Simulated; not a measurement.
Input and output of a band-structure calculation on LaNbO4 (I4_1/a) from a database of computed structures (a PAW code, PBE). Cell and atoms come from a relaxation with r2SCAN.

Input (YAML):
```yaml
crystal:
  lattice:
    - [-2.7031267676, 2.7031267676, 5.8122427459]
    - [2.7031267676, -2.7031267676, 5.8122427459]
    - [2.7031267676, 2.7031267676, -5.8122427459]
  atoms:
    - { symbol: La, position: [0.0, 0.0, 0.0] }
    - { symbol: La, position: [0.75, 0.25, 0.5] }
    - { symbol: Nb, position: [0.5, 0.5, 0.0] }
    - { symbol: Nb, position: [0.25, 0.75, 0.5] }
    - { symbol: O, position: [0.6573453681, 0.5750246112, 0.4042432307] }
    - { symbol: O, position: [0.3250246112, 0.4207813804, 0.417679243] }
    - { symbol: O, position: [1.0031021374, 0.9073453681, 0.582320757] }
    - { symbol: O, position: [0.1707813804, 0.2531021374, 0.5957567693] }
    - { symbol: O, position: [0.5792186196, -0.0031021374, 0.9042432307] }
    - { symbol: O, position: [0.7468978626, 0.3426546319, 0.917679243] }
    - { symbol: O, position: [0.4249753888, 0.8292186196, 0.082320757] }
    - { symbol: O, position: [0.0926546319, 0.6749753888, 0.0957567693] }
kpoints:
  mp_grid: { grid: [6, 6, 6] }
  band_path:
    path:
      - [[0.0, 0.0, 0.0], [7.741442359067e-18, -7.741442359067e-18, 0.5], [0.25, 0.25, 0.25], [-2.265668402009e-17, 0.5, 2.265668402009e-17], [0.0, 0.0, 0.0], [0.5, 0.5, -0.5], [0.3040736077912, 0.6959263922088, -0.3040736077912]]
      - [[-0.3040736077912, 0.3040736077912, 0.3040736077912], [0.0, 0.0, 0.0]]
      - [[7.741442359067e-18, -7.741442359067e-18, 0.5], [-0.1081472155824, 0.1081472155824, 0.5]]
      - [[0.5, 0.5, -0.1081472155824], [0.5, 0.5, -0.5]]
    npoints: 10
hamiltonian:
  xc: pbe
scf:
  occupations: { method: fermi_dirac, width: 0.02 }
  n_extra_bands: 7
output:
  forces: true
  stress: true
  eigenvalues: true
```

It took 7.5 s on 1 × NVIDIA H100 80GB HBM3 with 2 threads of AMD EPYC 7R13 Processor (Zen 3), on a shared host, load about 6.1 per core; peak host memory 1.2 GiB.

The output, standing remarks left out:
```
Pseudopotential: La, paw, valence charge 11, recommended cutoff 420 eV (normal)
Pseudopotential: Nb, paw, valence charge 13, recommended cutoff 420 eV (normal)
Pseudopotential: O, paw, valence charge 6, recommended cutoff 420 eV (normal)
Functional definition: PBE
Crystal: 12 atoms, lattice volume = 169.878 Å³
Basis set: ecut = 420 eV, 3315 PW (Γ)
Bands: 55, of which v1, the nominal top of the filled ones, is band 48 counted from 1 (47 counted from 0)
Symmetry: 8 space group operations
Space group: I41/a (ITA 88)
k-points: 36 of 216
SCF iter   1: HF=-26162.327919 eV  Δρ=2.09e-3  dr2=5.09e-3
preconditioner: auto → Resta (q_TF=auto, 2.481 Å⁻¹)  ε∞=5.7  [insulator: Δε(μ)=4.190 eV  σ=0.020 eV  ℏωp=24.8 eV]
SCF iter   2: HF=-26162.331614 eV  Δρ=1.17e-3  dr2=8.68e-4
SCF iter   3: HF=-26162.332495 eV  Δρ=5.48e-4  dr2=2.28e-4
SCF iter   4: HF=-26162.332796 eV  Δρ=1.11e-4  dr2=1.79e-5
SCF iter   5: HF=-26162.333128 eV  Δρ=3.18e-5  dr2=2.02e-6
SCF iter   6: HF=-26162.333130 eV  Δρ=7.49e-6  dr2=1.08e-7
SCF iter   7: HF=-26162.333130 eV  Δρ=1.50e-6  dr2=4.44e-9
SCF 1 converged in 7 iterations: F = -26162.333130 eV  dr2 = 4.44e-9
Free energy (F): -26162.333130 eV
Fermi energy:    10.675155 eV
--- Per-component energies (eV) ---
  E_band       = -379.040408
  E_kinetic    = 2576.738626
  E_local      = -5459.774110
  E_nonlocal   = 808.138427
  E_hartree    = 1900.237160
  E_xc         = -1223.311011
  E_vxc        = -1477.836750
  E_paw        = -18242.674106
  E_vpaw       = -626.800869
  E_ewald      = -6521.707724
--- Forces (eV/Å), atoms counted from 1 ---
  atom   1  La      0.00000      0.00000      0.00000
  atom   2  La      0.00000      0.00000      0.00000
  atom   3  Nb      0.00000      0.00000      0.00000
  atom   4  Nb      0.00000      0.00000      0.00000
  atom   5  O       0.08764      0.18065    -0.10458
  atom   6  O     -0.18065      0.08764    -0.10458
  atom   7  O       0.18065    -0.08764    -0.10458
  atom   8  O     -0.08764    -0.18065    -0.10458
  atom   9  O       0.08764      0.18065      0.10458
  atom  10  O     -0.18065      0.08764      0.10458
  atom  11  O       0.18065    -0.08764      0.10458
  atom  12  O     -0.08764    -0.18065      0.10458
--- Stress (GPa, compression-positive) ---
        2.801064       0.000000       0.000000
        0.000000       2.801064       0.000000
        0.000000       0.000000       2.724030
  P = ⅓ Tr σ = 2.7754 GPa (27.754 kbar)
--- Band table (eV; the first three rows and the last of 36) ---
  k-point 0: bands = […, 7.7279, 7.7279, 8.0310, 8.1313, 8.5423, 8.5423, 13.0683, 13.0955, 13.2744, 13.3316, …]
  k-point 1: bands = […, 7.5863, 7.8183, 8.1524, 8.2261, 8.3229, 8.4508, 13.0001, 13.0483, 13.2948, 13.3947, …]
  k-point 2: bands = […, 7.6401, 7.8774, 7.9036, 7.9752, 8.3322, 8.4171, 12.8554, 12.8997, 13.2924, 13.3367, …]
  k-point 35: bands = […, 7.9653, 7.9653, 8.1311, 8.1311, 8.5688, 8.5688, 12.8577, 12.8577, 13.3055, 13.3055, …]
```

The rows of the band table are 0: (0, 0, 0) = Γ, 1: (0, 0, 1/6), 2: (0, 0, 1/3), 35: (-1/2, -1/2, -1/2) = M.

Levels along the path, in eV from the valence top (v1 is the last filled band, c1 the first empty one):
```csv
point,distance (1/Å),v2,v1,c1,c2
Γ,0.00,-0.03,-0.03,4.50,4.53
·,0.41,-0.22,-0.16,4.36,4.42
X,0.82,-0.33,-0.33,4.23,4.23
·,0.96,-0.35,-0.35,4.23,4.23
P,1.09,-0.37,-0.37,4.24,4.24
·,1.38,-0.22,-0.18,4.29,4.42
N,1.67,-0.25,-0.10,4.50,4.52
·,1.99,-0.19,-0.12,4.46,4.49
Γ,2.31,-0.03,-0.03,4.50,4.53
·,2.58,-0.01,-0.01,4.38,4.42
M,2.85,0.00,0.00,4.29,4.29
·,3.08,-0.12,-0.05,4.36,4.38
S,3.31,-0.19,0.00,4.46,4.53
S₀,3.31,-0.19,0.00,4.46,4.53
·,3.59,-0.24,-0.19,4.47,4.48
·,3.95,-0.04,-0.04,4.49,4.52
Γ,4.02,-0.03,-0.03,4.50,4.53
X,4.02,-0.33,-0.33,4.23,4.23
·,4.07,-0.34,-0.31,4.21,4.26
·,4.16,-0.31,-0.27,4.22,4.32
R,4.19,-0.29,-0.26,4.24,4.35
G,4.19,-0.29,-0.26,4.24,4.35
·,4.32,-0.22,-0.18,4.31,4.43
·,4.65,-0.09,-0.07,4.32,4.36
M,4.84,0.00,0.00,4.29,4.29
```

With PBE the valence top lies at Γ–M (0.80 of the way from Γ) and the conduction bottom at P–N (0.20 of the way from P), 4.21 eV higher; the smallest vertical gap, at M, is 4.29 eV. Edges are sought over the mesh and the listed points. With the atoms held, the mean pressure is +2.78 GPa (compression positive). The largest force is 0.23 eV/Å.

Calculated for a static, non-magnetic cell.

Spin-orbit coupling is left out.
